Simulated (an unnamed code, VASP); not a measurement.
## Cross-check of Al35N36 (V_Al) between VASP and the unnamed code

Wanted: the spread between two codes on one cell, functional and k mesh. The cell is taken from a series of runs on this material, whose earlier steps may have relaxed, scaled, displaced or heated it; both programs get it as it stands.

Calculated with the unnamed code; plane waves, with VASP 6.6.1 beside it; r2SCAN.

### 1. The starting structure

The cell holds 71 atoms: 35 Al and 36 N. Its edges and angles: a = 9.459 Å, b = 9.459 Å, c = 10.106 Å, α = 90.0°, β = 90.0°, γ = 120.0°. It derives from AlN (AlN (P6_3mc)). Nearest the centre at fractional (0.444, 0.556, 0.500): N56 at 2.17 Å, N52 at 2.17 Å, N40 at 2.17 Å, N55 at 2.20 Å, Al20 at 3.10 Å, Al5 at 3.10 Å, Al18 at 3.11 Å, Al22 at 3.11 Å. The cell carries charge −1.

Structure file:

```xyz
71
Lattice="9.4594 0.0000 0.0000 -4.7297 8.1920 0.0000 0.0000 0.0000 10.1058" Properties=species:S:1:pos:R:3 pbc="T T T"
Al    1.5798    0.9054    2.5257
Al    0.0073    1.8120    5.0629
Al    1.5763    0.9070    7.5810
Al   -0.0010    1.8105    0.0021
Al    0.0068    3.6313    2.5334
Al   -1.5631    4.5474    5.0652
Al   -0.0001    3.6372    7.5772
Al   -1.5803    4.5446    0.0032
Al   -1.5690    6.3631    2.5274
Al   -3.1471    7.2739    5.0521
Al   -1.5741    6.3654    7.5828
Al   -3.1507    7.2762    0.0041
Al    4.7281    0.9014    2.5354
Al    3.1423    1.8185    5.0604
Al    4.7289    0.9078    7.5765
Al    3.1560    1.8114   10.1056
Al    3.1551    3.6360    2.5208
Al    3.1461    3.6407    7.5762
Al    1.5738    4.5488   10.0648
Al    1.5845    6.3647    2.5331
Al    0.0046    7.2656    5.0654
Al    1.5761    6.3675    7.5773
Al   -0.0003    7.2822    0.0031
Al    7.8916    0.9014    2.5381
Al    6.3111    1.8132    5.0446
Al    7.8834    0.9055    7.5790
Al    6.3075    1.8158    0.0043
Al    6.3093    3.6407    2.5364
Al    4.7234    4.5538    5.0606
Al    6.3048    3.6361    7.5764
Al    4.7357    4.5468    0.0002
Al    4.7319    6.3648    2.5257
Al    3.1615    7.2729    5.0639
Al    4.7288    6.3668    7.5816
Al    3.1572    7.2815    0.0020
N     1.5773    0.8960    4.4530
N     0.0097    1.7985    1.9098
N     1.5755    0.9022    9.5009
N     0.0021    1.8071    6.9887
N    -0.2058    3.5037    4.3811
N    -1.5793    4.5513    1.9129
N    -0.0243    3.6232    9.5243
N    -1.5809    4.5479    6.9877
N    -1.5768    6.3670    4.4552
N    -3.1457    7.2733    1.9271
N    -1.5794    6.3693    9.5032
N    -3.1490    7.2748    6.9789
N     4.7250    0.9037    4.4559
N     3.1551    1.7997    1.9079
N     4.7306    0.9096    9.4999
N     3.1532    1.8115    6.9841
N     3.3584    3.5181    4.3666
N     1.5803    4.5452    1.9118
N     3.1702    3.6270    9.5221
N     1.5699    4.5512    7.2473
N     1.5884    6.6142    4.3819
N    -0.0055    7.2784    1.9126
N     1.5757    6.3959    9.5240
N    -0.0035    7.2809    6.9878
N     7.8882    0.9026    4.4569
N     6.3116    1.8134    1.9305
N     7.8787    0.9084    9.5011
N     6.3087    1.8142    6.9754
N     6.3059    3.6414    4.4580
N     4.7455    4.5541    1.9080
N     6.3041    3.6342    9.4996
N     4.7337    4.5486    6.9845
N     4.7386    6.3711    4.4529
N     3.1731    7.2782    1.9103
N     4.7325    6.3699    9.5012
N     3.1623    7.2802    6.9892
```

### 2. VASP: single point, r2SCAN

A single point takes one fixed geometry, so differences don't come from the geometry; what else differs is listed under the comparison.

Lines of VASP's logs that name or quote its potential files are left out.

INCAR

```
SYSTEM = Al35N36
PREC = Accurate
ENCUT = 580
EDIFF = 1E-06
NELM = 120
ISMEAR = -1
SIGMA = 0.01
LREAL = Auto
ALGO = Normal
METAGGA = R2SCAN
LASPH = .TRUE.
NELECT = 286
NBANDS = 192
LORBIT = 11
LWAVE = .FALSE.
LCHARG = .FALSE.
ISIF = 2
ISYM = 0
GGA_COMPAT = .FALSE.
LMIXTAU = .TRUE.
KPAR = 4
```

POSCAR

```
Al35N36
1.0
    9.4593590190      0.0000000873      0.0000000000
   -4.7296795851      8.1920451703      0.0000000000
    0.0000000000      0.0000000000     10.1058248848
Al N
35 36
Direct
    0.2222676358      0.1105175474      0.2499230237
    0.1113695850      0.2211924604      0.5009881177
    0.2219991431      0.1107146009      0.7501641284
    0.1103959313      0.2210069578      0.0002065505
    0.2223567993      0.4432703188      0.2506883199
    0.1123047154      0.5551013874      0.5012185554
    0.2219855215      0.4439922650      0.7497815202
    0.1103137609      0.5547555797      0.0003123205
    0.2224969251      0.7767383356      0.2500921401
    0.1112632392      0.8879259145      0.4999227923
    0.2220998889      0.7770201918      0.7503384194
    0.1110217549      0.8882081085      0.0004024970
    0.5548567170      0.1100376946      0.2508866793
    0.4431799524      0.2219824628      0.5007380915
    0.5553294584      0.1108174303      0.7497210702
    0.4441935409      0.2211129227      0.9999746728
    0.5554670651      0.4438402263      0.2494359836
    0.5548012079      0.4444144506      0.7496854093
    0.4440027043      0.5552653338      0.9959451774
    0.5559805260      0.7769398256      0.2506540520
    0.4439376944      0.8869097719      0.5012392101
    0.5552620286      0.7772797194      0.7497950290
    0.4444340702      0.8889338099      0.0003056269
    0.8892767229      0.1100319472      0.2511505771
    0.7778418312      0.2213314041      0.4991767859
    0.8886659087      0.1105355558      0.7499673696
    0.7776287872      0.2216562024      0.0004271093
    0.8892040493      0.4444237235      0.2509853771
    0.7772792286      0.5558786868      0.5007567709
    0.8884430697      0.4438607735      0.7497033793
    0.7781479496      0.5550293316      0.0000199798
    0.8887036412      0.7769461869      0.2499269963
    0.7781145148      0.8877995538      0.5010872029
    0.8885018710      0.7771938535      0.7502197748
    0.7781900783      0.8888500062      0.0002028363
    0.2214287206      0.1093739020      0.4406326330
    0.1107996668      0.2195425703      0.1889845692
    0.2216263614      0.1101353478      0.9401392509
    0.1105173538      0.2205861375      0.6915521484
    0.1920900312      0.4276892975      0.4335238336
    0.1108272985      0.5555704668      0.1892892664
    0.2185664834      0.4422790607      0.9424594789
    0.1104586298      0.5551608288      0.6914565418
    0.2219167133      0.7772171308      0.4408535616
    0.1113710940      0.8878496286      0.1906923147
    0.2217819749      0.7774988177      0.9403710892
    0.1111148262      0.8880313957      0.6905858043
    0.5546605996      0.1103178916      0.4409261095
    0.4433917101      0.2196901039      0.1887919636
    0.5556150971      0.1110398411      0.9400379611
    0.4439089766      0.2211322420      0.6910940956
    0.5697646069      0.4294561561      0.4320895460
    0.4444800450      0.5548356078      0.1891806309
    0.5565063644      0.4427443100      0.9422421733
    0.4437402785      0.5555600496      0.7171401600
    0.5716171674      0.8073896909      0.4335970520
    0.4436567664      0.8884753664      0.1892557093
    0.5569476336      0.7807398395      0.9424255602
    0.4440188758      0.8887732189      0.6914593692
    0.8889933950      0.1101779472      0.4410207999
    0.7779196713      0.2213669650      0.1910268055
    0.8883430328      0.1108894872      0.9401646977
    0.7776600731      0.2214622496      0.6902394481
    0.8888794699      0.4445007279      0.4411308146
    0.7796323310      0.5559185307      0.1888057290
    0.8882574005      0.4436242408      0.9400114309
    0.7780478149      0.5552439928      0.6911316651
    0.8898004825      0.7777186415      0.4406256976
    0.7796734271      0.8884527283      0.1890284025
    0.8890844990      0.7775695060      0.9401740106
    0.7786474622      0.8886869073      0.6915968194
```

KPOINTS

```
Points of the shifted mesh
8
Reciprocal
 0.2500000000  0.2500000000  0.2500000000 1
 0.2500000000  0.2500000000  0.7500000000 1
 0.2500000000  0.7500000000  0.2500000000 1
 0.2500000000  0.7500000000  0.7500000000 1
 0.7500000000  0.2500000000  0.2500000000 1
 0.7500000000  0.2500000000  0.7500000000 1
 0.7500000000  0.7500000000  0.2500000000 1
 0.7500000000  0.7500000000  0.7500000000 1
```

PAW data sets: Al and N (PBE family, release 64).

Started as:

```console
> mpirun -np 8 vasp_std
```

Numbers of over 12 decimals in the logs are rounded to 6 here.

The program printed:

```text
[banner, memory and clock lines left out]
running    8 mpi-ranks, on    1 nodes
[...]
|                                                                             |
|           W    W    AA    RRRRR   N    N  II  N    N   GGGG   !!!           |
|           W    W   A  A   R    R  NN   N  II  NN   N  G    G  !!!           |
|           W    W  A    A  R    R  N N  N  II  N N  N  G       !!!           |
|           W WW W  AAAAAA  RRRRR   N  N N  II  N  N N  G  GGG   !            |
|           WW  WW  A    A  R   R   N   NN  II  N   NN  G    G                |
|           W    W  A    A  R    R  N    N  II  N    N   GGGG   !!!           |
|                                                                             |
|     For optimal performance we recommend to set                             |
|       NCORE = 2 up to number-of-cores-per-socket                            |
|     NCORE specifies how many cores store one orbital (NPAR=cpu/NCORE).      |
|     This setting can greatly improve the performance of VASP for DFT.       |
[...]
DAV:   5    -0.821712981450E+03   -0.67042E-01   -0.66952E-01  3712   0.193E+00BRMIX: very serious problems
 the old and the new charge density differ
 old charge density:   285.00000 new  286.00000
BRMIX: very serious problems
 the old and the new charge density differ
 old charge density:   285.00000 new  286.00000
BRMIX: very serious problems
 the old and the new charge density differ
 old charge density:   285.00000 new  286.00000
BRMIX: very serious problems
 the old and the new charge density differ
 old charge density:   285.00000 new  286.00000
    0.515E+01
DAV:   6    -0.696841106743E+03    0.12487E+03   -0.31523E+02  3528   0.331E+01    0.242E+01
DAV:   7    -0.672120347241E+03    0.24721E+02   -0.70990E+01  3944   0.141E+01    0.157E+01
DAV:   8    -0.667036860659E+03    0.50835E+01   -0.47240E+00  4128   0.798E+00    0.105E+01
DAV:   9    -0.665911706490E+03    0.11252E+01   -0.39598E+01  4200   0.892E+00    0.102E+01
[...]
DAV:  37    -0.668179853808E+03    0.29689E-05   -0.21844E-05  2432   0.400E-03    0.123E-02
DAV:  38    -0.668179855950E+03   -0.21420E-05   -0.16784E-06  2224   0.424E-03    0.106E-02
DAV:  39    -0.668179856369E+03   -0.41979E-06   -0.51282E-06  1728   0.255E-03
   1 F= -.66817986E+03 E0= -.66816834E+03  d E =-.230425E-01
```

Parts of OUTCAR (step 2):

```text
 POSITION                                       TOTAL-FORCE (eV/Angst)
 -----------------------------------------------------------------------------------
      1.57980      0.90536      2.52568         0.054099     -0.016040     -0.032163
      0.00732      1.81202      5.06290         0.145994     -0.037646      0.102612
      1.57633      0.90698      7.58103         0.049086     -0.013798     -0.021659
     -0.00102      1.81050      0.00209        -0.023305      0.015659     -0.038704
      0.00683      3.63129      2.53341        -0.026504      0.043490     -0.050953
     -1.56312      4.54742      5.06523        -0.082854      0.025341     -0.046533
     -0.00010      3.63720      7.57716         0.050437     -0.008194      0.006596
     -1.58032      4.54458      0.00316        -0.029471      0.021117     -0.012794
     -1.56905      6.36308      2.52739         0.034517     -0.019468     -0.028277
     -3.14713      7.27393      5.05213        -0.006780      0.001557     -0.006839
     -1.57413      6.36538      7.58279         0.028784     -0.007021     -0.020078
     -3.15075      7.27624      0.00407        -0.016605      0.011180     -0.021197
      4.72815      0.90143      2.53542         0.006661     -0.014406      0.002815
      3.14229      1.81849      5.06037         0.062640      0.058340     -0.021425
[...]
-----------------------------------------------------------------------------------
    total drift:                                0.003398      0.005906     -0.267358

  FREE ENERGIE OF THE ION-ELECTRON SYSTEM (eV)
  ---------------------------------------------------
  free  energy   TOTEN  =      -668.1798563695 eV

  energy  without entropy=     -668.1568138844  energy(sigma->0) =     -668.16833513
```

The run ends at a pressure of -5.63 GPa, with forces up to 0.21 eV/Å.

### 3. The unnamed code: single point, r2SCAN

The unnamed code runs on its PAW soft_1 files.

The same cell, functional, mesh and smearing now go to the unnamed code.

input.yaml

```yaml
crystal:
  checkpoint: "../qm1.relax_smeared.run"
  host: checkpoint
total_charge: -1
basis:
  ecutwfc: 500
  xc_grid: 2
hamiltonian:
  xc: r2scan
  pseudopotentials: { kind: paw, paw: { folder: soft_1 } }
kpoints:
  mp_grid: { grid: [2, 2, 2], shift: [0.5, 0.5, 0.5] }
scf:
  occupations: { method: fermi_dirac, width: 0.01 }
  max_iter: 60
output:
  forces: true
  eigenvalues: true
  charged_corrections:
    epsilon: [4.49, 4.49, 4.72]
    static_epsilon: [8.15, 8.15, 9.65]
    defect_position: [0.444444, 0.555556, 0.499602]
  eigenstates: { localisation: true }
  populations: true
  band_densities: [{ bands: [v1, v1] }, { bands: [c1, c1] }]
  write_density: true
  write_potential: true
  volumetric_format: npy
checkpoint:
  read: "../qm1.relax_smeared.run"
  write: "../qm1.point.run"
  compress: false
  write_wavefunctions: false
  write_every: 100000
```

Started as:

```console
> dft run input.yaml --threads 8 --pin off --max-ram 15073MiB --backend cpu --events-out ev --progress --plain --runs-dir out
```

The program printed:

```text
crystal.checkpoint: the structure is that of <dir>, a `relax` run, at its step 5: its result, under r2scan at a charge of -1 e; 71 atoms read, 0 with a starting moment; crystal.structure_sha256 for this input is
Engine: dft, aarch64-unknown-linux-gnu
Pseudopotentials: kind: paw
Pseudopotential: Al, paw, valence charge 3, recommended cutoff 500 eV (meta_gga), soft_1/Al.paw
Pseudopotential: N, paw, valence charge 5, recommended cutoff 500 eV (meta_gga), soft_1/N.paw
Functional definition: r2SCAN
  parameter k0 = 0.174
  parameter k1 = 0.065
  parameter a1 = 4.9479
  exchange = r2scan_x(k0 = k0, k1 = k1, a1 = a1)
  correlation = r2scan_c
Crystal: 71 atoms, lattice volume = 783.115 Å³
Basis set: ecut = 500 eV, 19945 PW (Γ), exchange–correlation on 144×144×150 points (8 copies of the dense FFT grid, shifted against one another)
Bands: 214, of which v1, the nominal top of the filled ones, is band 143 counted from 1 (142 counted from 0)
Symmetry: 1 space group operations
Space group: P1 (ITA 1), of the structure as read, at distance tolerance 9.2e-5 Å
k-points: 4 of 8 (time reversal used)
Non-local potential: Al, projectors of the file, l = 0: 2, l = 1: 2, l = 2: 1
Non-local potential: N, projectors of the file, l = 0: 2, l = 1: 2, l = 2: 1
PAW form: soft (Blöchl's): semilocal exchange-correlation on the pseudo side does not see the compensation charge
PAW frozen core: Al, regenerated for the run's functional (the file was generated under x = pbe(κ = 0.804, μ = 0.219515), c = pbe(β = 0.066725))
PAW frozen core: N, regenerated for the run's functional (the file was generated under x = pbe(κ = 0.804, μ = 0.219515), c = pbe(β = 0.066725))
PAW one-centre angular grid: Al, 302 points (default); XC on 160 Gauss nodes
PAW one-centre angular grid: N, 302 points (default); XC on 160 Gauss nodes
Initial density: read from a saved state, or passed on in memory by an earlier SCF of this step, an earlier step, the calling program or the single point that the run made first
Stability of the state it starts from, as read at its close in the unpolarized treatment: not read negative (Ritz values of 1 − χ₀K, real part plus size of imaginary part, from 1.1 to 1.7, by its mixing steps under no symmetry)
Initial wavefunctions: pseudopotential atomic-orbital guess — the wavefunctions supplied were not used: k-point sampling differs
Functional: x = r2scan, c = r2scan; τ floored in thin density (d = 2e-4 eV/Å³)
iter 1 solved again at ethr=3.21e-4 eV; its pass at ethr=3.10e-3 eV (dr2=9.19e-1 eV) is discarded
SCF iter   1: F=—  HF=-32866.935385 eV  |F-HF|=—  |Δ(HF+E_count)|=         —  Δρ=7.97e-3  dr2=9.15e-1  dr2_τ=2.81e-2  ethr=3.21e-4  ⟨swp⟩=6.5  Hψ=5324  notcnv=0
preconditioner: auto → Kerker (q_TF=auto, 2.307 Å⁻¹)  [metal: Δε(μ)=0.021 eV  Ē_g=13.743 eV  σ=0.010 eV  W_gap=0.47  n_scr=162 (ndim 8)  ℏωp=22.4 eV  f_vac=0.000  D(μ)=47.41/eV (n_scr^D=454)]
SCF iter   2: F=—  HF=-32867.201626 eV  |F-HF|=—  |Δ(HF+E_count)|=   2.66e-1  Δρ=1.92e-2  dr2=4.64e0  dr2_τ=2.93e-1  ethr=3.20e-4  ⟨swp⟩=2.2  Hψ=1573  notcnv=0  recentre
preconditioner: auto → Resta (q_TF=auto, 2.307 Å⁻¹)  ε∞=3.7  [insulator: Δε(μ)=0.124 eV  Ē_g=13.741 eV  σ=0.010 eV  W_gap=1.00  n_scr=162 (ndim 8)  ℏωp=22.4 eV  f_vac=0.000  D(μ)=0.34/eV (n_scr^D=0)  ε∞_Penn≈3.7]
SCF iter   3: F=—  HF=-32866.901472 eV  |F-HF|=—  |Δ(HF+E_count)|=   3.00e-1  Δρ=2.72e-3  dr2=7.73e-2  dr2_τ=4.35e-3  ethr=3.20e-4  ⟨swp⟩=2.0  Hψ=1074  notcnv=0  defer=27
SCF iter   4: F=—  HF=-32866.953003 eV  |F-HF|=—  |Δ(HF+E_count)|=   5.15e-2  Δρ=1.11e-2  dr2=1.77e0  dr2_τ=6.93e-2  ethr=2.70e-5  ⟨swp⟩=2.0  Hψ=1041  notcnv=0  defer=229
SCF iter   5: F=—  HF=-32866.908343 eV  |F-HF|=—  |Δ(HF+E_count)|=   4.47e-2  Δρ=4.90e-3  dr2=3.59e-1  dr2_τ=9.07e-3  ethr=2.70e-5  ⟨swp⟩=2.0  Hψ=1058  notcnv=0  defer=229
SCF iter   6: F=—  HF=-32866.921020 eV  |F-HF|=—  |Δ(HF+E_count)|=   1.27e-2  Δρ=9.82e-3  dr2=1.49e0  dr2_τ=4.81e-2  ethr=2.70e-5  ⟨swp⟩=2.0  Hψ=620  notcnv=0  defer=229  recentre
SCF iter   7: F=—  HF=-32866.900965 eV  |F-HF|=—  |Δ(HF+E_count)|=   2.01e-2  Δρ=1.45e-3  dr2=3.30e-2  dr2_τ=6.25e-4  ethr=2.70e-5  ⟨swp⟩=2.0  Hψ=608  notcnv=0  defer=229
SCF iter   8: F=—  HF=-32866.900696 eV  |F-HF|=—  |Δ(HF+E_count)|=   2.69e-4  Δρ=3.65e-4  dr2=2.05e-3  dr2_τ=1.72e-5  ethr=1.15e-5  ⟨swp⟩=1.0  Hψ=602  notcnv=0  defer=254
SCF iter   9: F=—  HF=-32866.900734 eV  |F-HF|=—  |Δ(HF+E_count)|=   3.81e-5  Δρ=3.78e-4  dr2=2.11e-3  dr2_τ=5.50e-5  ethr=7.18e-7  ⟨swp⟩=1.0  Hψ=602  notcnv=0  defer=254
SCF iter  10: F=—  HF=-32866.900715 eV  |F-HF|=—  |Δ(HF+E_count)|=   1.87e-5  Δρ=2.14e-4  dr2=6.35e-4  dr2_τ=3.40e-5  ethr=7.18e-7  ⟨swp⟩=1.0  Hψ=602  notcnv=0  defer=254
SCF iter  11: F=—  HF=-32866.900712 eV  |F-HF|=—  |Δ(HF+E_count)|=   3.93e-6  Δρ=3.39e-5  dr2=1.54e-5  dr2_τ=2.62e-6  ethr=2.22e-7  ⟨swp⟩=1.0  Hψ=602  notcnv=0  defer=254
[...]
k-point 1: bands = [... 139 lower, 5.8659, 6.1328, 6.4629, 6.9008, 6.9246, 11.9455, 12.0269, 12.1074, ... 67 higher]
  k-point 2: bands = [... 139 lower, 5.8852, 5.9713, 6.6803, 6.9111, 6.9290, 11.3923, 11.9443, 12.2606, ... 67 higher]
  k-point 3: bands = [... 139 lower, 5.8854, 5.9688, 6.6870, 6.9112, 6.9259, 11.3930, 11.9626, 12.2586, ... 67 higher]
--- Löwdin populations: 71 sites ---
  site symbol       q [e]
     0     Al      1.8906
     1     Al      1.8853
     2      N      6.0590
     3      N      6.0575
     4     Al      1.8894
     5     Al      1.8906
     6      N      6.0577
     7      N      6.0595
     8     Al      1.8849
     9     Al      1.8856
    10      N      5.9281
    11      N      6.0570
    12     Al      1.8822
    13     Al      1.8916
    14      N      6.0543
    15      N      6.0602
    16     Al      1.8911
    17     Al      1.8905
    18      N      6.0588
    19      N      6.0570
    20     Al      1.8888
    21     Al      1.8902
    22      N      6.0576
    23      N      6.0566
[...]
63     Al      1.8905
    64     Al      1.8851
    65      N      6.0589
    66      N      6.0574
    67     Al      1.8894
    68     Al      1.8907
    69      N      6.0577
    70      N      6.0596
  spilling = 0.008504 (of n_electrons = 286.000000)
--- Band densities, each state counted as filled ---
  window                                       electrons  max residual (eV)  cut levels
  bands: [v1, v1]                               2.000000             3.6e-9           0
  bands: [c1, c1]                               2.000000             4.8e-9           0
```

Wall time 2.4 min (8 threads of Arm Neoverse N1, shared host); peak memory 4.1 GiB.

### 4. Comparison

Known differences besides the potentials themselves: VASP keeps PBE cores, the unnamed code makes them for the functional; the cutoff is 500 eV in the unnamed code and 580 eV in VASP (PREC = Accurate, projectors in real space). Total energies have different zeros and are not compared.

Forces on 10 of the 71 atoms, those with the largest forces and the largest differences (eV/Å; atoms numbered as in POSCAR):

```csv
atom,"unnamed code x, y, z","VASP x, y, z"
Al2,"0.152, -0.032, 0.095","0.146, -0.038, 0.103"
Al6,"-0.075, 0.025, -0.056","-0.083, 0.025, -0.047"
Al21,"-0.048, 0.059, -0.055","-0.052, 0.067, -0.046"
Al25,"-0.143, 0.075, -0.003","-0.143, 0.076, -0.007"
Al29,"-0.043, -0.071, -0.022","-0.034, -0.068, -0.014"
Al33,"0.092, -0.109, 0.086","0.094, -0.101, 0.094"
N40,"-0.077, 0.163, -0.101","-0.077, 0.165, -0.100"
N52,"0.117, -0.070, 0.156","0.116, -0.069, 0.160"
N55,"0.133, -0.081, 0.073","0.135, -0.082, 0.072"
N56,"-0.179, -0.024, -0.113","-0.181, -0.026, -0.112"
```

The forces differ by 3.3 meV/Å r.m.s., which is 7.3 % of the r.m.s. force of 0.045 eV/Å (both taken over all components). The cell carries a charge of -1 e against a uniform background, so its pressure also hangs on how the neutralising background is counted, and in a defect's cell a gap may be the spacing between its levels.

### 5. Summary of results

```yaml
r_m_s_force_difference_single_point_r2scan: 3.3 meV/Å
```

In words: The r.m.s. force difference is 3.3 meV/Å (single point, r2SCAN), within the 12 meV/Å picked in this series as the mark of a large difference. Such differences can come from data sets, numerical settings and the points named under the comparisons, not from the functional's error against experiment.

[Lines on the potential files, build, host, timing and source positions are cut from VASP's logs without a mark.]

[Logs are printed without paths, hosts, clocks, repeated set-up lines and the standing remarks that a program may print on its own settings, such as how far it seeks lower states.]

[Hosts, paths, dates, database ids (printed as entryN), source tags and the programs' standing remarks are cut or masked in the printed files.]

[VASP runs that did not converge can be left out without a line of their own.]
